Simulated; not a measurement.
Runs of the program on TaF3. The structure is cubic, space group Pm-3m (No. 221). Conventional cell: a = 3.901 Å, b = 3.901 Å, c = 3.901 Å, α = 90.00°, β = 90.00°, γ = 90.00°. Ta (site symmetry m-3m) has 6 F at 1.95 Å as nearest neighbours. F (site symmetry 4/mmm) has 2 Ta at 1.95 Å as nearest neighbours.

| task | level | cell | k mesh | smearing | gap on the mesh (eV) | pressure (GPa) | relaxed volume (Å³/atom) |
| --- | --- | --- | --- | --- | --- | --- | --- |
| phonons | PBE | as given | 5 × 5 × 5 | fermi-dirac 0.05 eV | none | - | - |
| relaxation of cell and atoms | BLYP+D3(BJ) | relaxed | 7 × 7 × 7 | fermi-dirac 0.05 eV | none | 0.0 | 17.63 |
| relaxation of cell and atoms | RPBE+D4 | relaxed | 7 × 7 × 7 | fermi-dirac 0.05 eV | none | 0.0 | (a) |
| single point | PBE | as given | 7 × 7 × 7 | gaussian 0.029 eV | none | 25.7 | - |
| relaxation of cell and atoms | BLYP+D4 | relaxed | 7 × 7 × 7 | fermi-dirac 0.05 eV | none | 0.0 | 17.77 |

Alike in all rows: potentials or basis built-in PAW; no spin polarisation; cutoff (eV) 420.

Question: Fill in the values left out.

Answer: (a) 17.74.

Caveats: the volume moved by over 15 % (some runs); the plane-wave basis is chosen anew once the cell has moved, so the energies of steps on either side of that aren't comparable (some runs); pairwise dispersion overbinds metals, which lowers pressure and volume (some runs); the PAW data sets come from PBE, with cores solved anew for the run's functional, which leaves a small shift of forces and pressure (some runs); the volume moved by +20 % from the deposited cell, more than functionals usually miss (some runs); the volume moved by +19 % from the deposited cell, more than functionals usually miss (some runs); so large a pressure means that the cell lies far from this level's equilibrium, or that cutoff or potentials fall short (some runs).

A k mesh can miss the band edges, and the runs leave out spin-orbit coupling on Ta.

A gap of «none» marks a metal or a gap under the smearing width.

Wall times: PBE single point (4 atoms), 1.1 s; PBE phonon run, 8.3 s; BLYP+D3(BJ) cell relaxation (4 atoms), 15 s; BLYP+D4 cell relaxation (4 atoms), 16 s; RPBE+D4 cell relaxation (4 atoms), 16 s. They ran on one thread of Intel Xeon at 2.3 GHz. Launch command: `dft run input.yaml --threads 1 --pin off --max-ram 3584MiB --backend cpu --events-out ev --progress --plain --runs-dir out`. The times give a sense of scale, and aren't a controlled comparison. The hosts were shared, so the times are rough. The program was a development build.
